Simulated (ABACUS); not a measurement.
# MnV (Pm-3m) in ABACUS: reference runs

How does MnV come out in PBE? The cell is run as given and disturbed.

All numbers are computed with ABACUS 3.10.1; they aren't measurements. Logs are shortened: lines on timing, memory, paths and dates and some standing lists are left out, and cuts for length are marked.

### Step 1. The structure

Symmetry: Pm-3m, No. 221, cubic system. Conventional cell: a = 2.900 Å, b = 2.900 Å, c = 2.900 Å, α = 90.00°, β = 90.00°, γ = 90.00°. Around Mn (site symmetry m-3m) lie 8 V at 2.51 Å. V (site symmetry m-3m) has 8 Mn at 2.51 Å as nearest neighbours.

### Step 2. Single point, PBE, collinear spin, ferromagnetic start

Input file INPUT:

```
INPUT_PARAMETERS
suffix              MnV
calculation         scf
basis_type          pw
pseudo_dir          ./
symmetry            1
dft_functional      pbe
ecutwfc             97
pseudo_rcut         10
nspin               2
nbands              21
ks_solver           dav
smearing_method     fd
smearing_sigma      0.00367493
scf_thr             1e-08
scf_nmax            100
mixing_type         broyden
mixing_beta         0.4
cal_force           1
cal_stress          1
out_chg             1
out_pot             2
out_elf             1
```

Input file STRU:

```
ATOMIC_SPECIES
Mn 54.9380 Mn.upf
V 50.9415 V.upf

LATTICE_CONSTANT
1.8897261246

LATTICE_VECTORS
2.9000000000 0.0000000000 0.0000000000
0.0000000000 2.9000000000 0.0000000000
0.0000000000 0.0000000000 2.9000000000

ATOMIC_POSITIONS
Direct

Mn
0.0
1
0.0000000000 0.0000000000 0.0000000000 1 1 1 mag 4

V
0.0
1
0.5000000000 0.5000000000 0.5000000000 1 1 1 mag 2
```

Input file KPT:

```
K_POINTS
0
Gamma
9 9 9 0 0 0
```

Potentials or basis: PseudoDojo NC SR 0.4.1 PBE standard, plane waves.

Command:

```bash
$ OMP_NUM_THREADS=1 mpirun -np 4 abacus > log
```

running log:

```text
ABACUS v3.10.1

               Atomic-orbital Based Ab-initio Computation at UStc

 ------------------------------------------------------------------------------------

 READING GENERAL INFORMATION
                           global_out_dir = OUT.MnV/
                           global_in_card = INPUT
                               pseudo_dir = ./
                              orbital_dir =
                                    DSIZE = 4
                                    GSIZE = 1

 READING UNITCELL INFORMATION
                                    ntype = 2
                  lattice constant (Bohr) = 1.88973
              lattice constant (Angstrom) = 1

 READING ATOM TYPE 1
                               atom label = Mn
                      L=0, number of zeta = 1
                      L=1, number of zeta = 1
                      L=2, number of zeta = 1
             number of atom for this type = 1
               magnetization of element 1 = 4

 READING ATOM TYPE 2
                               atom label = V
                      L=0, number of zeta = 1
                      L=1, number of zeta = 1
                      L=2, number of zeta = 1
             number of atom for this type = 1
               magnetization of element 2 = 2

                        TOTAL ATOM NUMBER = 2
DIRECT COORDINATES
    atom                   x                   y                   z     mag                  vx                  vy                  vz
taud_Mn1            0.0000000000        0.0000000000        0.0000000000  4.0000        0.0000000000        0.0000000000        0.0000000000
taud_V1            0.5000000000        0.5000000000        0.5000000000  2.0000        0.0000000000        0.0000000000        0.0000000000

                          Volume (Bohr^3) = 164.585
                             Volume (A^3) = 24.389

 Lattice vectors: (Cartesian coordinate: in unit of a_0)
                 +2.9                  +0                  +0
                   +0                +2.9                  +0
                   +0                  +0                +2.9
 Reciprocal vectors: (Cartesian coordinate: in unit of 2 pi/a_0)
            +0.344828                  -0                  +0
                   -0           +0.344828                  -0
                   +0                  -0           +0.344828
 The esolver type has been set to : ksdft_pw

                PAO radial cut off (Bohr) = 10

 Read in pseudopotential file is Mn.upf
                     pseudopotential type = NC
          exchange-correlation functional = PBE
                 nonlocal core correction = 1
                        valence electrons = 15
                                     lmax = 2
                           number of zeta = 4
                     number of projectors = 6
                           L of projector = 0
                           L of projector = 0
                           L of projector = 1
                           L of projector = 1
[... 170 lines left out ...]
 PARALLEL PW FOR WAVE FUNCTIONS
     PROC   COLUMNS(POT)             PW
        1             69            851
        2             69            851
        3             69            851
        4             70            854
 --------------- sum -------------------
        4            277           3407

 SETUP NONLOCAL PSEUDOPOTENTIALS IN PLANE WAVE BASIS
 Mn non-local projectors:
 projector 1 L=0
 projector 2 L=0
 projector 3 L=1
 projector 4 L=1
 projector 5 L=2
 projector 6 L=2
 V non-local projectors:
 projector 1 L=0
 projector 2 L=0
 projector 3 L=1
 projector 4 L=1
 projector 5 L=2
 projector 6 L=2
      TOTAL NUMBER OF NONLOCAL PROJECTORS = 36

 Init Non-Local PseudoPotential table :
 Init Non-Local-Pseudopotential done.

                                     npwx = 700

 Make real space PAO into reciprocal space.
       max mesh points in Pseudopotential = 1001
     dq(describe PAO in reciprocal space) = 0.01
                                    max q = 1186

 number of pseudo atomic orbitals for Mn is 4
WARNING: norm of atomic wavefunction # 4 of atomic type Mn is 0.999871, renormalized

 number of pseudo atomic orbitals for V is 4
WARNING: norm of atomic wavefunction # 3 of atomic type V is 0.999996, renormalized
WARNING: norm of atomic wavefunction # 4 of atomic type V is 0.999746, renormalized

 -------------------------------------------
 SELF-CONSISTENT
 -------------------------------------------
                                 init_chg = atomic

 PW ALGORITHM --------------- ION=   1  ELEC=   1--------------------------------
          total magnetism (Bohr mag/cell) = 2.44685
       absolute magnetism (Bohr mag/cell) = 2.47478
                        nelec for spin up = 15.2234
                      nelec for spin down = 12.7766
[... 321 lines left out ...]
 Density error is 3.52695178931e-09
                          Error Threshold = 1.95624308748e-10
----------------------------------------------------------
     Energy           Rydberg                 eV
----------------------------------------------------------
 E_KohnSham     -365.4896298120      -4972.7415253537
 E_KS(sigma->0) -365.4893552107      -4972.7377892119
 E_Harris       -365.4897417986      -4972.7430490099
 E_band         -23.1922457179       -315.5466911792
 E_one_elec     -122.1894215383      -1662.4723682445
 E_Hartree      77.1240955305        1049.3271523111
 E_xc           -59.3659955448       -807.7158068514
 E_Ewald        -261.0577590569      -3551.8730302855
 E_entropy(-TS) -0.0005492025        -0.0074722835
 E_descf        0.0000000000         0.0000000000
 E_exx          0.0000000000         0.0000000000
 E_Fermi        1.3544235857         18.4278782708
----------------------------------------------------------

 charge density convergence is achieved
 final etot is -4972.7415254 eV
 EFERMI = 18.427878271 eV
The vacuum level is 11.786953192 eV

 STATE ENERGY(eV) AND OCCUPATIONS    NSPIN == 2
SPIN UP :
 1/35 kpoint (Cartesian) = 0.0000 0.0000 0.0000 (657 pws)
       1       -60.7656     0.00137174
       2       -45.9319     0.00137174
       3       -29.4716     0.00137174
       4       -29.4716     0.00137174
       5       -29.4716     0.00137174
       6       -19.6461     0.00137174
[... 128 lines left out ...]
      20        27.5392    1.19327e-81
      21        28.2481    8.29590e-88

[... levels at 64 further k points ...]

------------------------------------------------------------------------------------------
 TOTAL-FORCE (eV/Angstrom)
------------------------------------------------------------------------------------------
                       Mn1         0.0000000000         0.0000000000         0.0000000000
                        V1         0.0000000000         0.0000000000         0.0000000000
------------------------------------------------------------------------------------------

----------------------------------------------------------------
 TOTAL-STRESS (KBAR)
----------------------------------------------------------------
       -67.3437080746         0.0000000000        -0.0000000000
         0.0000000000       -67.3437080746        -0.0000000000
         0.0000000000         0.0000000000       -67.3437080746
----------------------------------------------------------------
 TOTAL-PRESSURE: -67.343708 KBAR

 --------------------------------------------
 !FINAL_ETOT_IS -4972.7415253537137687 eV
 --------------------------------------------
```

stdout:

```text
OpenMP thread number: 1,Total thread number: 4,Local thread limit: 96
                              ABACUS v3.10.1

               Atomic-orbital Based Ab-initio Computation at UStc

%%%%%%%%%%%%%%%%%%%%%%%%%%%%%%%%%%%%%%%%%%%%%%%%%%%%%%%%%%%%%%%%%%%%%%%%%%%%%%%%%%%%%%%%%%%%%%%%%%%%%%%%%
[... 49 lines left out ...]
 TOTAL-STRESS (KBAR)
----------------------------------------------------------------
       -67.3437080746         0.0000000000        -0.0000000000
         0.0000000000       -67.3437080746        -0.0000000000
         0.0000000000         0.0000000000       -67.3437080746
----------------------------------------------------------------
 TOTAL-PRESSURE: -67.343708 KBAR
```

Wall time 58 s (4 MPI ranks of Intel Xeon Platinum 8259CL at 2.50GHz (Skylake/Cascade Lake), shared host); peak memory 0.28 GiB.

What came out:

| Item | Value |
| --- | --- |
| Free energy | -4972.7415 eV |
| Pressure | -6.7 GPa |
| Band gap on the k mesh | none (metal or under the smearing width) |
| Net moment | 0.00 μB per cell |
| Absolute moment | 0.00 μB per cell |

Caveat: the starting moments collapsed, and a magnetic state may lie lower.

### Step 3. Single point, PBE, collinear spin, ferromagnetic start (atoms moved at random, drawn with an rms of 0.05 Å)

INPUT, as its differences from that of step 2:

```diff
@@ -20,4 +20,2 @@
 cal_stress          1
-out_chg             1
-out_pot             2
-out_elf             1
+kpar                4
```

STRU, as its differences from that of step 2:

```diff
@@ -18,3 +18,3 @@
 1
-0.0000000000 0.0000000000 0.0000000000 1 1 1 mag 4
+0.0132610000 0.0162280000 0.0055000000 1 1 1 mag 4
 
@@ -23,2 +23,2 @@
 1
-0.5000000000 0.5000000000 0.5000000000 1 1 1 mag 2
+0.5139340000 0.5042050000 0.5059740000 1 1 1 mag 2
```

KPT is that of step 2.

Potentials or basis: PseudoDojo NC SR 0.4.1 PBE standard, plane waves.

Command:

```bash
$ OMP_NUM_THREADS=1 mpirun -np 4 abacus > log
```

Wall time 7.6 min (4 MPI ranks of Intel Xeon Platinum 8259CL at 2.50GHz (Skylake/Cascade Lake), shared host); peak memory 1 GiB.

The run converged. Its results:

* Free energy: -4972.7384 eV
* Pressure: -6.7 GPa
* Largest force: 0.179 eV/Å
* Band gap on the k mesh: none (metal or under the smearing width)
* Net moment: 0.00 μB per cell
* Absolute moment: 0.00 μB per cell

Forces on the atoms (eV/Å):
```
Mn   0.010 -0.179  0.007
V   -0.010  0.179 -0.007
```

Levels at points of the mesh, in eV from the Fermi level:
Spin up:
```csv
k point,band 11,band 12,band 13,band 14,band 15,band 16,band 17,band 18
"(0.00, 0.00, 0.00)",-3.98,-0.83,-0.82,-0.82,1.18,1.19,2.60,2.60
```
Spin down:
| k point | band 12 | band 13 | band 14 | band 15 | band 16 | band 17 |
| --- | --- | --- | --- | --- | --- | --- |
| (0.00, 0.00, 0.00) | -0.83 | -0.82 | -0.82 | 1.18 | 1.19 | 2.60 |

Caveat: the starting moments collapsed, and a magnetic state may lie lower.
